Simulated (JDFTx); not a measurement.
Crystal: TiAu.

```xyz
2
Lattice="3.2540 0.0000 0.0000 0.0000 3.2540 0.0000 0.0000 0.0000 3.2540" Properties=species:S:1:pos:R:3 pbc="T T T"
Au    0.0000    0.0000    0.0000
Ti    1.6270    1.6270    1.6270
```

Measurements of this composition are mostly on another form, of space group No. 51.

- Program: JDFTx 1.7.0 (patched build)
- Task: single point
- Functional: PBE
- Potentials or basis: PseudoDojo-SR-PBE-0.5-standard
- Cutoff: 1143 eV
- Density cutoff: 9143 eV
- k mesh: 8 × 8 × 8
- Occupations: fermi-dirac, width 0.05 eV
- Spin: no spin polarisation

On this cell: pressure 1.1 GPa; largest force zero by symmetry; band gap on the k mesh none (metal or under the smearing width).

The same run follows on a disturbed copy (atoms moved at random, drawn with an rms of 0.05 Å):

```
Au Ti
1.0
     3.25400    0.00000    0.00000
     0.00000    3.25400    0.00000
     0.00000    0.00000    3.25400
Au Ti
1 1
Cartesian
  0.0138 -0.0448 0.0241
  1.6522 1.6364 1.6327
```

Question: What changes?

Answer: The energy (extrapolated to zero smearing) moves by +2.3 meV/atom; pressure 1.3 GPa; largest force 0.160 eV/Å; band gap on the k mesh none (metal or under the smearing width).

Forces on the atoms (eV/Å):
```
Au   0.032  0.148 -0.051
Ti  -0.032 -0.148  0.051
```

Stress tensor (GPa, compression positive):
```
 1.26  0.03 -0.01
 0.03  1.23 -0.05
-0.01 -0.05  1.26
```

Of two timed runs behind this (PBE single point; inputs of 2 atoms), the shorter needed 99 s of wall time and the longer 12 min, on one thread of Arm Neoverse V1. Launch command: `jdftx -c 1 -i TiAu.in -o TiAu.out`. The hosts were shared with other jobs.
